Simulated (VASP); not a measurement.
# SnSe in VASP: settings compared, part 3 of 3

VASP 6.6.1. The steps go on from the part before.

**7. Relaxation of cell and atoms, RPBE**

Input file INCAR:

```
PREC     = Accurate       # precision mode
ENCUT    = 600            # plane-wave cutoff, eV
EDIFF    = 1E-7           # SCF threshold, eV
ISMEAR   = 0              # smearing method
SIGMA    = 0.02           # smearing width, eV
LREAL    = F              # projectors in reciprocal space
LASPH    = T              # aspherical terms in the spheres
NELM     = 80             # most SCF steps
ALGO     = Normal         # electronic algorithm
ISIF     = 3              # what is computed and relaxed
LWAVE    = F              # write WAVECAR
LCHARG   = F              # write CHGCAR
GGA      = RP             # functional
IBRION   = 2              # ionic algorithm
NSW      = 90             # ionic steps
EDIFFG   = -0.005         # ionic threshold
```

Input file KPOINTS:

```
Automatic mesh
0
Gamma
  6 6 4
```

Input file POSCAR:

```
SnSe
1.0
    4.2853274200      0.0000000000      0.0000000000
    0.0000000000      4.2853274200      0.0000000000
    0.0000000000      0.0000000000     10.9906921300
Sn Se
2 2
Direct
    0.5000000000      0.0000000000      0.3722291100
    0.0000000000      0.5000000000      0.6277708900
    0.5000000000      0.0000000000      0.6160394900
    0.0000000000      0.5000000000      0.3839605100
```

Potentials or basis: VASP PAW PBE potentials, release 64 (Sn_d, Se).

The run is started by

```console
$ cat potpaw_PBE.64/Sn_d/POTCAR potpaw_PBE.64/Se/POTCAR > POTCAR
$ mpirun -np 1 vasp_std > vasp.out
```

OUTCAR:

```text
PREC = Accurate
   ENCUT = 600
   EDIFF = 1E-7
   ISMEAR = 0
   LREAL = F
   LASPH = T
   NELM = 80
   ISIF = 3
   GGA = RP
   IBRION = 2
   NSW = 90
   EDIFFG = -0.005

 ion  position               nearest neighbor table
   1  0.500  0.000  0.372-   3 2.68   4 3.03   4 3.03   4 3.03   4 3.03
   2  0.000  0.500  0.628-   4 2.68   3 3.03   3 3.03   3 3.03   3 3.03
   3  0.500  0.000  0.616-   1 2.68   2 3.03   2 3.03   2 3.03   2 3.03
   4  0.000  0.500  0.384-   2 2.68   1 3.03   1 3.03   1 3.03   1 3.03

  LATTYP: Found a simple tetragonal cell.
 ALAT       =     4.2853274200
 C/A-ratio  =     2.5647263448

  Lattice vectors:

 A1 = (   4.2853274200,   0.0000000000,   0.0000000000)
 A2 = (   0.0000000000,   4.2853274200,   0.0000000000)
 A3 = (   0.0000000000,   0.0000000000,  10.9906921300)

Analysis of symmetry for initial positions (statically):
[... 384 lines left out ...]

 E-fermi :   0.5028     XC(G=0):  -5.8840

 val. band max:        0.3677148323   @ k =   0.3333   0.0000   0.5000
 cond. band min:       1.9146532136   @ k =   0.5000   0.0000   0.0000
 fundamental gap:      1.5469383813
 Fermi energy:         0.5028300935

 k-point     1 :       0.0000    0.0000    0.0000
  band No.  band energies     occupation
      1     -20.7770      2.00000
      2     -20.7716      2.00000
      3     -20.7656      2.00000
      4     -20.7582      2.00000
      5     -20.7453      2.00000
      6     -20.7293      2.00000
[... 637 lines left out ...]
     23       2.5192      0.00000
     24       2.5192      0.00000

 [... further k-points ...]

------------------------ aborting loop because EDIFF is reached ----------------------------------------

  FORCE on cell =-STRESS in cart. coord.  units (eV):
  Direction    XX          YY          ZZ          XY          YZ          ZX
  --------------------------------------------------------------------------------------
  -------------------------------------------------------------------------------------
  Total       -0.0028598     -0.0028598     -0.0090164      0.0000000      0.0000000      0.0000000
  in kB       -0.0216062     -0.0216062     -0.0681197      0.0000000      0.0000000      0.0000000
  external PRESSURE =      -0.0371107 kB  Pullay stress =       0.0000000 kB
[... 19 lines left out ...]
  FREE ENERGIE OF THE ION-ELECTRON SYSTEM (eV)
  ---------------------------------------------------
  free  energy   TOTEN  =       -15.1035102629 eV

  energy  without entropy=      -15.1035102629  energy(sigma->0) =      -15.10351026

 reached required accuracy - stopping structural energy minimisation
```

CONTCAR:

```text
SnSe
   1.00000000000000
     4.3725724931718535    0.0000000000000000    0.0000000000000000
     0.0000000000000000    4.3725724931718535    0.0000000000000000
     0.0000000000000000   -0.0000000000000000   11.0916269332206667
  Sn              Se
     2     2
Direct
     0.5000000000000000    0.0000000000000000    0.3772100074548975
     0.0000000000000000    0.5000000000000000    0.6227899925451025
     0.5000000000000000    0.0000000000000000    0.6234179399205502
     0.0000000000000000    0.5000000000000000    0.3765820600794497

  0.00000000E+00  0.00000000E+00  0.00000000E+00
  0.00000000E+00  0.00000000E+00  0.00000000E+00
  0.00000000E+00  0.00000000E+00  0.00000000E+00
  0.00000000E+00  0.00000000E+00  0.00000000E+00
```

It took 30 min on 1 thread of Intel Xeon Platinum 8259CL at 2.50GHz (Skylake/Cascade Lake), shared host; peak memory 0.45 GiB.

Results:

| Item | Value |
| --- | --- |
| Free energy | -15.1035 eV |
| Relaxed volume | 53.02 Å³/atom |
| Relaxed cell | a = 4.373 Å, b = 4.373 Å, c = 11.092 Å, α = 90.00°, β = 90.00°, γ = 90.00° |
| Space group after relaxing (to 0.05 Å) | P4/nmm (No. 129) |
| Energy gained by relaxing | 14.5 meV/atom |
| Ionic steps | 14 |
| Band gap on the k mesh | 1.55 eV, indirect (least direct gap 1.59 eV) |

Forces on the atoms (eV/Å):
```
Sn   0.000  0.000 -0.002
Sn   0.000  0.000  0.002
Se   0.000  0.000  0.000
Se   0.000  0.000  0.000
```

The path:
| step | energy change (eV) | largest force (eV/Å) | pressure (GPa) | volume (Å³) |
| --- | --- | --- | --- | --- |
| 1 | 0.0000 | 0.3572 | 1.41 | 201.83 |
| 2 | -0.0394 | 0.2592 | -0.45 | 215.07 |
| 3 | -0.0463 | 0.1203 | 0.03 | 211.20 |
| 4 | -0.0486 | 0.0761 | 0.00 | 211.75 |
| 5 | -0.0491 | 0.0924 | -0.02 | 212.12 |
| 6 | -0.0504 | 0.0845 | -0.02 | 212.18 |
| 7 | -0.0538 | 0.0604 | -0.04 | 212.36 |
| 8 | -0.0575 | 0.0215 | -0.07 | 212.72 |
| 9 | -0.0578 | 0.0145 | -0.09 | 212.85 |
| 10 | -0.0558 | 0.0823 | 0.28 | 209.79 |
| 11 | -0.0580 | 0.0088 | 0.00 | 212.10 |
| 12 | -0.0580 | 0.0081 | 0.00 | 212.11 |
| 13 | -0.0580 | 0.0091 | 0.00 | 211.99 |
| 14 | -0.0580 | 0.0024 | 0.00 | 212.07 |

Final structure:
```
CELL_PARAMETERS angstrom
4.37257 0.00000 0.00000
0.00000 4.37257 0.00000
0.00000 0.00000 11.09163
ATOMIC_POSITIONS crystal
Sn 0.50000 0.00000 0.37721
Sn 0.00000 0.50000 0.62279
Se 0.50000 0.00000 0.62342
Se 0.00000 0.50000 0.37658
```

Levels at points of the mesh, in eV from the valence-band top:
```tsv
k point	band 17	band 18	band 19	band 20	band 21	band 22	band 23	band 24
(0.00, 0.00, 0.00)	-2.71	-1.53	-1.53	-0.44	1.97	3.64	4.07	4.44
(0.50, 0.00, 0.00)	-1.33	-1.33	-0.04	-0.04	1.55	1.55	2.15	2.15
(0.50, 0.50, 0.00)	-2.89	-2.89	-1.53	-1.53	3.68	3.68	4.89	4.89
(0.00, 0.00, 0.50)	-2.71	-1.53	-1.53	-0.44	1.78	4.08	4.44	4.44
(0.50, 0.00, 0.50)	-1.33	-1.33	-0.04	-0.04	1.55	1.55	2.15	2.15
(0.50, 0.50, 0.50)	-2.89	-2.89	-1.53	-1.53	3.64	3.64	5.05	5.06
```

Caveat: the PAW data sets were made with another functional, which shifts forces and pressure a little; spin-orbit coupling is left out, which moves the levels of the heavy elements.

**8. The runs side by side**

```csv
task,level,potentials or basis,cell,k mesh,cutoff (eV),mesh quality,gap on the mesh (eV),relaxed volume (Å³/atom)
relaxation of cell and atoms,PBE,"VASP PAW PBE potentials, release 64 (Sn_d, Se)",relaxed,6 × 6 × 4,600,not flagged,1.51,51.52
relaxation of cell and atoms,PBEsol,"VASP PAW PBE potentials, release 64 (Sn_d, Se)",relaxed,6 × 6 × 4,300,not flagged,0.76,26.16
relaxation of cell and atoms,PBEsol,"VASP PAW PBE potentials, release 64 (Sn_d, Se)",relaxed,2 × 2 × 1,600,coarse,2.41,51.57
single point,PBEsol,"VASP PAW PBE potentials, release 64 (Sn_d, Se)",as given,6 × 6 × 4,520,not flagged,1.46,-
relaxation of cell and atoms,PBEsol,"VASP PAW PBE potentials, release 64 (Sn, Se)",relaxed,6 × 6 × 4,580,not flagged,1.48,49.28
relaxation of cell and atoms,RPBE,"VASP PAW PBE potentials, release 64 (Sn_d, Se)",relaxed,6 × 6 × 4,600,not flagged,1.55,53.02
```

Alike in all rows: no spin polarisation; smearing gaussian 0.02 eV.

Caveats: some runs use coarse meshes; spin-orbit coupling is left out, which moves the levels of the heavy elements; the PAW data sets were made with another functional, which shifts forces and pressure a little (some runs); the volume moved by over 15 % at a fixed basis, so the end points are rough (some runs).

Total energies depend on the potentials used, so only differences within one code and one set of settings carry meaning.
